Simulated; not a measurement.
**MoPd₂: what symmetry allows forces and stress to be**

```
Mo Pd
1.0
    -1.37354    1.97203    4.11381
     1.37354   -1.97203    4.11381
     1.37354    1.97203   -4.11381
Mo Pd
1 2
Direct
  0.00000 0.00000 0.00000
  0.33480 0.33480 0.00000
  0.66520 0.71981 0.05460
```

All numbers below come from an electronic-structure code, DFT PBEsol, scalar-relativistic, plane waves, PAW.

Cutoff 420 eV; k points 16×16×16 on the computed 3-atom cell (Γ-centred); Gaussian smearing, width 0.10 eV; no spin polarisation.

This distorted cell has space group Cm, with 2 operations.

Problem. Without a calculation: in which directions can each atom feel a force?

Solution. A force must be left unchanged by every operation that keeps its atom in place, so it lies in the space that those operations leave fixed. Atoms that the group maps onto each other feel forces of one size.
| atom | site symmetry | operations at the site | equivalent to atom | allowed force (Cartesian) |
| --- | --- | --- | --- | --- |
| Mo1 | m | 2 | 1 | in the plane normal to (0.00, 1.00, 0.00) |
| Pd2 | m | 2 | 2 | in the plane normal to (0.00, 1.00, 0.00) |
| Pd3 | m | 2 | 3 | in the plane normal to (0.00, 1.00, 0.00) |

That leaves 6 independent force components of 9, tied by 2 conditions that the forces sum to zero, so 4 remain. A relaxation in this cell that keeps the symmetry moves the atoms in these directions alone.

Problem. And the stress tensor?

Solution. It must be invariant under the point group, which leaves 4 independent components: yz, xy vanish.

Problem. Do the computed values obey this?

Solution. Yes. Forces (eV/Å):
```
Mo1  0.351  0.000 -0.037
Pd2  0.373  0.000  0.093
Pd3 -0.724  0.000 -0.056
```

Stress (GPa, compression positive, xx yy zz yz xz xy): -5.00 -3.89 -5.18 0.00 -0.01 0.00. The program imposes the same operations on density, forces and stress, so this confirms the analysis and is no independent test of the calculation.

The PBEsol single point behind this (3 atoms in its input) took 3 min of wall time on one thread (processor not recorded). The program was a development build.
